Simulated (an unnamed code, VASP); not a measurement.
# Si53WC54 (W_Si): VASP beside the unnamed code

Aim: how closely do two programs agree when they are given the same cell, functional and k mesh? Of the first pair: The structure shown is the start of the unnamed-code relaxation below; VASP solves that cell, so the two are compared at the walk's first step.

Main program and level: unnamed code; plane waves, with VASP 6.6.1 beside it; r2SCAN.

## Step 1: Set-up

The cell holds 108 atoms: 53 Si, 54 C and 1 W. Its edges and angles: a = 9.236 Å, b = 9.236 Å, c = 15.108 Å, α = 90.0°, β = 90.0°, γ = 120.0°. It derives from SiC (SiC (P6_3mc)). Nearest the centre at fractional (0.667, 0.667, 0.500): W108 at 0.05 Å, C106 at 1.85 Å, C82 at 1.90 Å, C88 at 1.92 Å, C103 at 1.93 Å, Si47 at 3.03 Å, Si41 at 3.03 Å, Si33 at 3.04 Å.

## Step 2: unnamed code: relaxation, r2SCAN

The unnamed code runs on its PAW soft_1 files.

The two programs are compared at the cell with which this relaxation starts, whose forces are those of its first step.

Contents of input.yaml:

```yaml
crystal:
  lattice:
    - [3.07866498, 0.0, 0.0]
    - [-1.53933249, 2.66620208, 0.0]
    - [0.0, 0.0, 15.1078644]
  atoms:
    - { symbol: Si, position: [0.33333333, 0.66666667, 0.8329854] }
    - { symbol: Si, position: [0.66666667, 0.33333333, 0.3329854] }
    - { symbol: Si, position: [0.66666667, 0.33333333, 0.66650102] }
    - { symbol: Si, position: [0.33333333, 0.66666667, 0.16650102] }
    - { symbol: Si, position: [0.0, 0.0, 0.49972248] }
    - { symbol: Si, position: [0.0, 0.0, 0.99972248] }
    - { symbol: C, position: [0.0, 0.0, 0.87436694] }
    - { symbol: C, position: [0.0, 0.0, 0.37436694] }
    - { symbol: C, position: [0.33333333, 0.66666667, 0.70799668] }
    - { symbol: C, position: [0.66666667, 0.33333333, 0.20799668] }
    - { symbol: C, position: [0.66666667, 0.33333333, 0.54152848] }
    - { symbol: C, position: [0.33333333, 0.66666667, 0.04152848] }
  supercell: [3, 3, 1]
  defects: [{ substitution: { at: 100, symbol: W } }]
basis:
  ecutwfc: 500
  xc_grid: 2
hamiltonian:
  xc: r2scan
  pseudopotentials: { kind: paw, paw: { folder: soft_1 } }
kpoints:
  mp_grid: { grid: [1, 1, 1], shift: [0.25, 0.25, 0.25] }
magnetization:
  spin_polarized: true
  initial_magnetization: 2
  spin_locking: { lock_magnetization: hard }
scf:
  occupations: { method: fixed }
  max_iter: 60
output:
  forces: true
  charged_corrections:
    epsilon: [7.09, 7.09, 7.35]
    static_epsilon: [10.43, 10.43, 10.95]
relax:
  f_tol: 0.02
  max_steps: 80
  random_displacement: { amplitude: 0.05, seed: 4451 }
checkpoint:
  write: "../q0_M2.relax.run"
  compress: false
  write_wavefunctions: true
  write_every: 100000
```

On the command line:

```console
dft run input.yaml --threads 4 --pin off --max-ram 15073MiB --backend cpu --events-out ev --progress --plain --runs-dir out
```

Numbers of over 12 decimals in the logs are rounded to 6 here.

The log of the run:

```text
Warning: This run holds its total moment fixed (magnetization.spin_locking.lock_magnetization: hard) and mixes its density by anderson or broyden (scf.mixing.algorithm, typed or taken by auto). Slabs with a fixed moment have converged under broyden above another state at the same moment, at the default mixing steps and at smaller ones, and under scf.lower_state_search: standard, light or off a state that such a mixer [...]
Engine: dft, aarch64-unknown-linux-gnu
Pseudopotentials: kind: paw
Pseudopotential: Si, paw, valence charge 4, recommended cutoff 500 eV (meta_gga), soft_1/Si.paw
Pseudopotential: C, paw, valence charge 4, recommended cutoff 500 eV (meta_gga), soft_1/C.paw
Pseudopotential: W, paw, valence charge 14, recommended cutoff 500 eV (meta_gga), soft_1/W.paw
Functional definition: r2SCAN
  parameter k0 = 0.174
  parameter k1 = 0.065
  parameter a1 = 4.9479
  exchange = r2scan_x(k0 = k0, k1 = k1, a1 = a1)
  correlation = r2scan_c
Crystal: 108 atoms, lattice volume = 1116.095 Å³
Basis set: ecut = 500 eV, 28399 PW (Γ), exchange–correlation on 144×144×240 points (8 copies of the dense FFT grid, shifted against one another)
Bands: 330, of which v1, the nominal top of the filled ones, is band 221 counted from 1 (220 counted from 0)
Symmetry: 1 space group operations
k-points: 1
Non-local potential: Si, projectors of the file, l = 0: 2, l = 1: 2, l = 2: 1
Non-local potential: C, projectors of the file, l = 0: 2, l = 1: 2, l = 2: 1
Non-local potential: W, projectors of the file, l = 0: 3, l = 1: 2, l = 2: 2, l = 3: 1
PAW form: soft (Blöchl's): semilocal exchange-correlation on the pseudo side does not see the compensation charge
PAW frozen core: Si, regenerated for the run's functional (the file was generated under x = pbe(κ = 0.804, μ = 0.219515), c = pbe(β = 0.066725))
PAW frozen core: C, regenerated for the run's functional (the file was generated under x = pbe(κ = 0.804, μ = 0.219515), c = pbe(β = 0.066725))
PAW frozen core: W, regenerated for the run's functional (the file was generated under x = pbe(κ = 0.804, μ = 0.219515), c = pbe(β = 0.066725))
PAW one-centre angular grid: Si, 302 points (default); XC on 160 Gauss nodes
PAW one-centre angular grid: C, 302 points (default); XC on 219 of its mesh's 2255 points in the sphere
PAW one-centre angular grid: W, 590 points (default); XC on 160 Gauss nodes
Initial density: superposition of atomic densities (chi_scale 0.1, normalization cell)
Starting moments: Σ|m| = 2 μB on 108 of 108 sites
Initial wavefunctions: pseudopotential atomic-orbital guess
Functional: x = r2scan, c = r2scan; τ floored in thin density (d = 2e-4 eV/Å³)
SCF iter   1: F=—  HF=-57959.226304 eV  |F-HF|=—  |Δ(HF+E_count)|=         —  Δρ=7.33e-2 (↑7.21e-2 ↓7.33e-2)  dr2=2.90e2  dr2_τ=7.66e0  dr2_m=3.13e-1  M=2.000 μB ∫|m|=2.004 μB  β_m=1.20  ethr=3.10e-3  ⟨swp⟩=5.0  Hψ=2242  notcnv=0  defer=212
preconditioner: auto → Resta (q_TF=auto, 2.338 Å⁻¹)  ε∞=3.9  [insulator: Δε(μ)=0.106 eV  Ē_g=13.657 eV  n_scr=244 (ndim 8)  ℏωp=23.2 eV  f_vac=0.000  ε∞_Penn≈3.9]
spin=Collinear: Resta preconditioning applied to the charge; magnetization (m = ρ↑ − ρ↓) channel mixes plain (no charge-response kernel on spin).
SCF iter   2: F=—  HF=-57902.454327 eV  |F-HF|=—  |Δ(HF+E_count)|=    5.68e1  Δρ=4.21e-2 (↑4.21e-2 ↓4.21e-2)  dr2=9.47e1  dr2_τ=4.33e-1  dr2_m=1.79e-2  M=2.000 μB ∫|m|=2.143 μB  β_m=1.20  ethr=3.10e-3  ⟨swp⟩=3.0  Hψ=1136  notcnv=0  defer=212  κ⁻¹=1.0e0(r=1)
SCF iter   3: F=—  HF=-57884.666176 eV  |F-HF|=—  |Δ(HF+E_count)|=    1.78e1  Δρ=1.63e-2 (↑1.60e-2 ↓1.63e-2)  dr2=8.47e0  dr2_τ=5.10e-2  dr2_m=1.58e-2  M=2.000 μB ∫|m|=2.413 μB  β_m=1.20  ethr=3.10e-3  ⟨swp⟩=3.0  Hψ=1354  notcnv=0  defer=214  κ⁻¹=7.0e-2(r=2)
SCF iter   4: F=—  HF=-57885.530640 eV  |F-HF|=—  |Δ(HF+E_count)|=   8.64e-1  Δρ=1.05e-2 (↑1.04e-2 ↓1.05e-2)  dr2=2.74e0  dr2_τ=1.56e-2  dr2_m=8.62e-4  M=2.000 μB ∫|m|=2.313 μB  β_m=1.20  ethr=1.92e-3  ⟨swp⟩=3.0  Hψ=898  notcnv=0  defer=214  κ⁻¹=4.2e-3(r=3)
SCF iter   5: F=—  HF=-57885.968336 eV  |F-HF|=—  |Δ(HF+E_count)|=   4.38e-1  Δρ=2.05e-3 (↑2.02e-3 ↓2.05e-3)  dr2=1.42e-1  dr2_τ=2.63e-3  dr2_m=2.24e-3  M=2.000 μB ∫|m|=2.255 μB  β_m=1.20  ethr=6.20e-4  ⟨swp⟩=2.0  Hψ=571  notcnv=0  defer=214  κ⁻¹=6.0e-4(r=4)
[...]
- { symbol: Si, position: [0.222329, 0.110517, 0.666667] }
    - { symbol: Si, position: [0.110969, 0.221909, 0.166145] }
    - { symbol: Si, position: [0.00284983, 0.00191016, 0.499739] }
    - { symbol: Si, position: [0.000385043, -0.00055393, 0.999340] }
    - { symbol: C, position: [0.000657739, -0.000772348, 0.874267] }
    - { symbol: C, position: [-0.000427809, -3.1911360873444313e-5, 0.374124] }
    - { symbol: C, position: [0.111241, 0.221609, 0.707727] }
    - { symbol: C, position: [0.221956, 0.110893, 0.207468] }
    - { symbol: C, position: [0.222363, 0.110620, 0.541749] }
    - { symbol: C, position: [0.111211, 0.221725, 0.041324] }
    - { symbol: Si, position: [0.111464, 0.554744, 0.832707] }
    - { symbol: Si, position: [0.221960, 0.444518, 0.332619] }
    - { symbol: Si, position: [0.222348, 0.444139, 0.666114] }
    - { symbol: Si, position: [0.110973, 0.555247, 0.166158] }
    - { symbol: Si, position: [-0.000254667, 0.333135, 0.499291] }
    - { symbol: Si, position: [0.000287472, 0.332607, 0.999412] }
    - { symbol: C, position: [0.000536288, 0.332347, 0.874168] }
    - { symbol: C, position: [-0.000642046, 0.333524, 0.374078] }
    - { symbol: C, position: [0.111306, 0.554912, 0.707773] }
    - { symbol: C, position: [0.221980, 0.444353, 0.207758] }
    - { symbol: C, position: [0.222336, 0.444272, 0.541087] }
    - { symbol: C, position: [0.111203, 0.554943, 0.041338] }
    - { symbol: Si, position: [0.112114, 0.888533, 0.833511] }
    - { symbol: Si, position: [0.221748, 0.778040, 0.332309] }
    - { symbol: Si, position: [0.222271, 0.777604, 0.666718] }
    - { symbol: Si, position: [0.111605, 0.888897, 0.165258] }
    - { symbol: Si, position: [0.00195677, 0.666859, 0.499457] }
    - { symbol: Si, position: [0.000440644, 0.665942, 0.999365] }
    - { symbol: C, position: [0.000772239, 0.665688, 0.874324] }
    - { symbol: C, position: [-0.000571267, 0.667174, 0.374053] }
    - { symbol: C, position: [0.112763, 0.889125, 0.709241] }
    - { symbol: C, position: [0.221941, 0.777878, 0.207429] }
    - { symbol: C, position: [0.221938, 0.778078, 0.541725] }
    - { symbol: C, position: [0.111609, 0.888609, 0.040787] }
    - { symbol: Si, position: [0.444318, 0.220757, 0.833521] }
    - { symbol: Si, position: [0.554816, 0.111128, 0.332315] }
    - { symbol: Si, position: [0.555225, 0.110581, 0.666726] }
    - { symbol: Si, position: [0.443968, 0.221279, 0.165244] }
    - { symbol: Si, position: [0.332911, 3.916682034006613e-6, 0.499495] }
    - { symbol: Si, position: [0.333611, -0.000697637, 0.999283] }
    - { symbol: C, position: [0.333828, -0.000941917, 0.874982] }
    - { symbol: C, position: [0.332659, 0.000220184, 0.374139] }
    - { symbol: C, position: [0.443688, 0.220106, 0.709251] }
    - { symbol: C, position: [0.554976, 0.110941, 0.207434] }
    - { symbol: C, position: [0.554853, 0.110960, 0.541740] }
    - { symbol: C, position: [0.444377, 0.221283, 0.040803] }
    - { symbol: Si, position: [0.444558, 0.554694, 0.833026] }
    - { symbol: Si, position: [0.554204, 0.442755, 0.330235] }
[...]
- { symbol: Si, position: [0.777685, 0.555131, 0.165597] }
    - { symbol: Si, position: [0.666073, 0.330912, 0.499468] }
    - { symbol: Si, position: [0.666988, 0.332456, 0.999360] }
[...]
- { symbol: C, position: [0.888909, 0.444001, 0.541197] }
    - { symbol: C, position: [0.777981, 0.554906, 0.040910] }
    - { symbol: Si, position: [0.778187, 0.888291, 0.833015] }
    - { symbol: Si, position: [0.890130, 0.778619, 0.330247] }
    - { symbol: Si, position: [0.890882, 0.778206, 0.668273] }
    - { symbol: Si, position: [0.777650, 0.888726, 0.165591] }
    - { symbol: W, position: [0.665831, 0.666977, 0.497469] }
    - { symbol: Si, position: [0.666968, 0.665942, 0.999302] }
    - { symbol: C, position: [0.667227, 0.665638, 0.874180] }
    - { symbol: C, position: [0.665650, 0.667256, 0.363106] }
    - { symbol: C, position: [0.777921, 0.888358, 0.708164] }
    - { symbol: C, position: [0.890164, 0.778490, 0.205865] }
    - { symbol: C, position: [0.902685, 0.784138, 0.544698] }
    - { symbol: C, position: [0.777987, 0.888515, 0.040915] }
```

Elapsed: 7 min, on 4 threads of Arm Neoverse V1, shared host; peak memory 5.4 GiB.

## Step 3: VASP: single point, r2SCAN, start cell, pair 1

The same cell, functional and mesh now go to VASP, with its own data sets.

Lines of VASP's logs that name or quote its potential files are left out.

Contents of INCAR:

```
SYSTEM = Si53WC54
PREC = Accurate
ENCUT = 580
EDIFF = 1E-06
NELM = 200
ISMEAR = 0
SIGMA = 0.01
LREAL = Auto
ALGO = Normal
METAGGA = R2SCAN
LASPH = .TRUE.
NBANDS = 296
ISPIN = 2
MAGMOM = 0 -0 0 0 0.01 0 0 0 0 0 0 0 0 0 0 0 0.01 0 0 0 0 0 0 0 0 0.01 0.01 0 0.01 0 0 0.01 0.01 0 0.01 0 0 0 0 0 0.01 0 0 0 0 0 0.01 0 0 0.01 0.01 0 0 0 0 0 0 0.01 -0 0 0 -0 -0 -0 -0 0 0 0 0 0 0 0 -0 0 0 0 0 0 0 -0 0.01 -0 0 0 0 0 0.01 -0.01 0 0 0 -0 -0 -0 -0 0 0 0 0 -0 0 -0 0.01 -0 0 -0 -0 0.73
LMAXMIX = 4
LORBIT = 11
LWAVE = .FALSE.
LCHARG = .FALSE.
ISIF = 2
ISYM = 0
NUPDOWN = 2
GGA_COMPAT = .FALSE.
LMIXTAU = .TRUE.
NCORE = 2
```

Contents of POSCAR:

```
Si53WC54
1.0
    9.2359949282      0.0000000000      0.0000000000
   -4.6179974641      7.9986062370      0.0000000000
    0.0000000000      0.0000000000     15.1078644027
Si C W
53 54 1
Direct
    0.1085106720      0.2240129026      0.8306429463
    0.2204881323      0.1068439894      0.3305792842
[... 2 atom lines left out ...]
    0.9962372146      0.0002730476      0.5020137061
[... 2 atom lines left out ...]
    0.2167424525      0.4435925329      0.3318880728
    0.2183459463      0.4430678164      0.6690746442
[... 1 atom line left out ...]
    0.9949483134      0.3276192029      0.4996954433
[... 5 atom lines left out ...]
    0.9980780429      0.6700341086      0.5014299704
[... 8 atom lines left out ...]
    0.5603094582      0.4451815597      0.3310845839
    0.5507843280      0.4449632717      0.6676923840
[... 1 atom line left out ...]
    0.3357901179      0.3332991925      0.4967787505
[... 2 atom lines left out ...]
    0.5608866849      0.7776183520      0.3330476675
    0.5554376211      0.7737949358      0.6642218074
[... 1 atom line left out ...]
    0.3278055517      0.6660444135      0.4989016183
[... 2 atom lines left out ...]
    0.8859899738      0.1061847495      0.3350051910
    0.8906027424      0.1153944791      0.6641047823
[... 1 atom line left out ...]
    0.6679131555      0.9957612615      0.5010197205
[... 2 atom lines left out ...]
    0.8910180171      0.4404192300      0.3329652601
    0.8923391291      0.4502048098      0.6652638475
[... 1 atom line left out ...]
    0.6676517160      0.3391632141      0.4995370490
[... 2 atom lines left out ...]
    0.8829787030      0.7757203963      0.3339131770
    0.8899951717      0.7813347494      0.6691913384
[... 3 atom lines left out ...]
    0.9953577111      0.9980181547      0.3721602769
[... 2 atom lines left out ...]
    0.2247955799      0.1075043544      0.5419127272
[... 5 atom lines left out ...]
    0.2201359741      0.4383501195      0.5419726959
[... 2 atom lines left out ...]
    0.9945743299      0.6665990101      0.3740727908
    0.1074541857      0.8868608842      0.7106780094
[... 1 atom line left out ...]
    0.2195708263      0.7719337366      0.5403653874
[... 3 atom lines left out ...]
    0.4429906043      0.2183387891      0.7054204827
[... 1 atom line left out ...]
    0.5533239717      0.1052480864      0.5425935646
[... 2 atom lines left out ...]
    0.3378939363      0.3353169190      0.3721107663
    0.4479340065      0.5579382042      0.7107147452
    0.5562022868      0.4427485108      0.2049451145
    0.5496163764      0.4418556052      0.5405226564
[... 2 atom lines left out ...]
    0.3345656214      0.6651238781      0.3773309614
    0.4431981758      0.8885665564      0.7047587744
    0.5597898288      0.7759356838      0.2077340593
    0.5572641892      0.7838300592      0.5417204432
[... 2 atom lines left out ...]
    0.6669775954      0.9967119272      0.3769153501
[... 2 atom lines left out ...]
    0.8871946537      0.1121714175      0.5385638753
[... 2 atom lines left out ...]
    0.6672914185      0.3381349100      0.3725470953
    0.7729275768      0.5565440863      0.7079339419
[... 1 atom line left out ...]
    0.8943822072      0.4474059472      0.5399546079
[... 2 atom lines left out ...]
    0.6702648685      0.6683896971      0.3716610667
    0.7821863029      0.8884560371      0.7062918832
    0.8932785155      0.7838068051      0.2082369762
    0.8846580730      0.7782525875      0.5396769380
[... 1 atom line left out ...]
    0.6614730259      0.6627529651      0.5013790036
```

Contents of KPOINTS:

```
Points of the shifted mesh
1
Reciprocal
 0.2500000000  0.2500000000  0.2500000000 1
```

The projector-augmented-wave data sets are Si, C and W (PBE family, release 64).

On the command line:

```console
mpirun -np 8 vasp_std
```

The log of the run:

```text
[banner, memory and clock lines left out]
running    8 mpi-ranks, on    1 nodes
[...]
|                                                                             |
|               ----> ADVICE to this user running VASP <----                  |
|                                                                             |
|     You enforced a specific xc type in the INCAR file but a different       |
|     [... a line on the potential file left out ...]
|     I HOPE YOU KNOW WHAT YOU ARE DOING!                                     |
|                                                                             |

 LDA part: xc-table for (None), standard interpolation
 POSCAR, INCAR and KPOINTS ok, starting setup
[...]
entering main loop
       N       E                     dE             d eps       ncg     rms          rms(c)
DAV:   1     0.121264502598E+04    0.12126E+04   -0.21859E+05  1184   0.150E+03
DAV:   2    -0.107194194302E+04   -0.22846E+04   -0.21459E+04  1448   0.260E+02
DAV:   3    -0.123912196720E+04   -0.16718E+03   -0.16490E+03  1472   0.672E+01
DAV:   4    -0.124363765072E+04   -0.45157E+01   -0.44903E+01  1440   0.127E+01
[...]
DAV:  21    -0.108129095586E+04   -0.78672E-04   -0.26351E-05  1280   0.123E-02    0.468E-03
DAV:  22    -0.108129095743E+04   -0.15662E-05   -0.21599E-06   944   0.303E-03    0.334E-03
DAV:  23    -0.108129095648E+04    0.94490E-06   -0.35158E-07   736   0.119E-03
   1 F= -.10812910E+04 E0= -.10812910E+04  d E =-.138924E-12  mag=     2.0000
```

OUTCAR, selected parts (step 3):

```text
  FREE ENERGIE OF THE ION-ELECTRON SYSTEM (eV)
  ---------------------------------------------------
  free  energy   TOTEN  =     -1081.2909564803 eV

  energy  without entropy=    -1081.2909564803  energy(sigma->0) =    -1081.29095648

 magnetization (x)
# of ion       s       p       d       tot
------------------------------------------
    1        0.000  -0.000   0.000  -0.000
    2       -0.000  -0.000   0.000  -0.000
    3        0.001   0.001   0.000   0.002
    4        0.000   0.000   0.000   0.000
    5        0.005   0.013   0.000   0.017
    6        0.000   0.000   0.000   0.000
    7       -0.000   0.000   0.000  -0.000
    8        0.000   0.000   0.000   0.000
    9        0.000   0.000   0.000   0.000
   10        0.000   0.000   0.000   0.000
   11        0.000   0.000   0.000   0.001
   12       -0.000  -0.000   0.000  -0.000
   13        0.000   0.001   0.000   0.001
[...]
--------------------------------------------------
tot          0.116   0.185   1.260   1.560
```

The data set W keeps the semicore shell frozen, which is cheaper and a little less accurate.

## Step 4: Comparison

Known differences besides the potentials themselves: VASP starts from the moments at which the unnamed code ended; VASP keeps PBE cores, the unnamed code makes them for the functional; fixed occupations in the unnamed code, narrow Gaussian smearing in VASP; the data sets hold 442 valence electrons in the unnamed code (on its PAW soft_1 files) and 434 in VASP; the cutoff is 500 eV in the unnamed code and 580 eV in VASP (PREC = Accurate, projectors in real space). Total energies have different zeros and are not compared.

Forces on 7 of the 108 atoms, those with the largest forces and the largest differences (eV/Å; atoms numbered as in POSCAR):

| atom | unnamed code x, y, z | VASP x, y, z |
| --- | --- | --- |
| Si6 | 2.357, -0.386, 0.300 | 2.347, -0.386, 0.298 |
| Si10 | -1.818, 0.864, -1.556 | -1.809, 0.858, -1.550 |
| C82 | 0.716, -4.032, 2.323 | 0.712, -4.297, 2.411 |
| C88 | -3.163, 0.092, 1.259 | -3.341, 0.213, 1.335 |
| C103 | -0.945, -0.741, -2.147 | -0.936, -0.732, -2.321 |
| C106 | 3.752, 1.966, 2.624 | 3.961, 2.084, 2.704 |
| W108 | -0.501, 0.801, -2.114 | -0.521, 0.825, -2.195 |

The forces differ by 27 meV/Å r.m.s., which is 2.8 % of the r.m.s. force of 0.955 eV/Å (both taken over all components). Moments aren't recorded for both runs of this pair, so they may hold unlike magnetic states.

## Step 5: unnamed code: relaxation, r2SCAN

This run makes the geometry at which the two programs are then compared.

The structure compared here is the end of the unnamed-code relaxation.

This is the run of step 2 again, met here at its other cell.

[end of part 1 of 2]

[Lines on the potential files, build, host, timing and source positions are cut from VASP's logs without a mark.]

[Logs are printed without paths, hosts, clocks, repeated set-up lines and the standing remarks that a program may print on its own settings, such as how far it seeks lower states.]

[Hosts, paths, dates, database ids (printed as entryN), source tags and the programs' standing remarks are cut or masked in the printed files.]

[VASP runs that did not converge can be left out without a line of their own.]
